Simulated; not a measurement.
## MnPt3 under changes of volume

One of the cells (14.830 Å³/atom); the others are scaled copies at fixed shape and fractional positions:

```xyz
4
Lattice="3.9000 0.0000 0.0000 0.0000 3.9000 0.0000 0.0000 0.0000 3.9000" Properties=species:S:1:pos:R:3 pbc="T T T"
Pt    1.9500    1.9500    0.0000
Pt    1.9500    0.0000    1.9500
Pt    0.0000    1.9500    1.9500
Mn    0.0000    0.0000    0.0000
```

```yaml
Program: an electronic-structure code
Functional: PBEsol
Potentials_or_basis: all-electron LAPW, scalar-relativistic
Cutoff: 274 eV (chosen from the basis error)
Basis_error_allowed: 0.001 eV/atom
k_mesh: 7 × 7 × 7
Occupations: fermi-dirac, width 0.05 eV
Spin: collinear spin, ferromagnetic start
Starting_moments: "[0.0, 0.0, 0.0, 4.0] μB"
```

| volume (Å³/atom) | energy over the lowest point (meV/atom) | pressure (GPa) | moment (μB per cell) |
| --- | --- | --- | --- |
| 13.940 | 20.63 | 11.7 | 4.17 |
| 14.237 | 4.88 | 5.4 | 4.19 |
| 14.533 | 0.00 | -0.1 | 4.20 |
| 14.830 | 4.68 | -4.9 | 4.21 |
| 15.126 | 17.79 | -9.1 | 4.22 |
| 15.423 | ? | ? | ? |
| 15.720 | 65.33 | -16.2 | 4.23 |

Task: What does the run at 15.423 Å³/atom give?

Result: Energy over the lowest point 38.31 meV/atom; pressure -12.9 GPa; moment 4.22 μB per cell.

Worked out: A Birch-Murnaghan fit of order 3 (a polynomial in V^(-2/3)) to the other rows has its minimum at 14.53 Å³/atom with B0 = V·E''(V) = 253 GPa and B' = 5.3. It gives 38.30 meV/atom at 15.423 Å³/atom, against the run's 38.31, and -dE/dV = -12.9 GPa, against -12.9. A straight line through the other rows of the moment, of slope 0.0327 μB per Å³/atom, gives 4.23 μB, against the run's 4.22.

Energies are extrapolated to zero smearing.

Time and hardware: 7 timed runs behind this (PBEsol single point; inputs of 4 atoms) took 23 to 26 s of wall time each (median 25 s), on 4 threads of Arm Neoverse V2. Launch command: `dft run input.yaml --threads 4 --pin off --max-ram 12288MiB --backend cpu --events-out ev --progress --plain --runs-dir out`. The hosts were shared, so the times are rough. The program was a development build.
